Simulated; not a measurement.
A crystal relaxed with r2SCAN has space group C2/m (No. 12) and a = 6.701 Å, b = 8.823 Å, c = 4.944 Å, β = 102.5°.

```json
{"atom": "In", "site": "4g", "x": "0.5000", "y": "0.1928", "z": "0.0000"}
{"atom": "Xx", "site": "4i", "x": "0.7662", "y": "0.0000", "z": "0.5930"}
{"atom": "O", "site": "8j", "x": "0.2399", "y": "0.8346", "z": "0.2116"}
{"atom": "O", "site": "2c", "x": "0.0000", "y": "0.0000", "z": "0.5000"}
{"atom": "O", "site": "4i", "x": "0.4087", "y": "0.0000", "z": "0.7269"}
```

With r2SCAN the gap is 2.75 eV and direct, at Γ. The HSE06 gap is direct at Γ: 3.87 eV. Meshes: r2SCAN 6×6×6, HSE06 4×4×4. r2SCAN's ε∞ is 3.7, 3.5 and 3.5 along x, y and z.

Problem. Which element is Xx?
A. C
B. Ge
C. Si
D. Pb

Solution. B. Xx is Ge: an 11-atom cell of In₂Ge₂O₇ (C2/m) from a materials database. Around In lie 6 O at 2.13–2.23 Å; around Ge lie 4 O at 1.73–1.76 Å; around O lie 1 Ge at 1.76 Å and 2 In at 2.13–2.23 Å; around O lie 2 Ge at 1.73 Å; around O lie 1 Ge at 1.75 Å and 2 In at 2.18 Å.

Spin-unpolarised throughout; all numbers are computed.

The runs are scalar-relativistic, without spin-orbit coupling.

The meshes of the hybrids are coarse, so their gaps aren't converged to the digits shown.

For a response run the program warns that the ground state's bands aren't all converged, so ε∞ carries an extra error.

Cost: 7 timed runs behind this (inputs of 11 atoms) took 5 to 89 s of wall time each (median 62 s), on one NVIDIA H100 GPU, with 2 threads of AMD EPYC 7R13 (Zen 3). Of these: r2SCAN single point, 5 s; r2SCAN relaxation, 53 s; HSE06 single point, 62 s. This isn't a like-for-like benchmark. The hosts were shared with other jobs. The program was a development build.
